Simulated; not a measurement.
**Property card for K$_{2}$Se**

Method: DFT PBE, scalar-relativistic, plane waves, PAW.

Settings: cutoff 420 eV, Γ-centred mesh 6×6×6 on the computed 3-atom cell, Gaussian smearing of 0.02 eV; no spin polarisation.

The structure is relaxed at this level of theory with its symmetry kept.

```xyz
3
Lattice="0.0000 3.8725 3.8725 3.8725 0.0000 3.8725 3.8725 3.8725 0.0000" Properties=species:S:1:pos:R:3 pbc="T T T"
K     1.9362    1.9362    1.9362
K     5.8087    5.8087    5.8087
Se    0.0000    0.0000    0.0000
```

Question: Formation energy from the elements' standard states (uncorrected)?

Answer: -1.109 eV/atom.

Question: Kohn–Sham band gap?

Answer: 2.09 eV.

Question: Löwdin character of the top 1 eV of the valence band?

Answer: Se 4p 89 %, K 4s 8 %.

Question: Löwdin character of the lowest 1 eV of the conduction band?

Answer: K 4s 72 %, Se 4s 13 %, Se 4p 11 %.

Question: Bader charges (e)?

Answer: K (2 in the cell) 0.75, Se (1 in the cell) -1.51.

Time and hardware: 3 timed runs behind this took 4.4 to 17 s of wall time each, on one thread (processor not recorded). Among them: PBE single point, 17 s. The program was a development build.
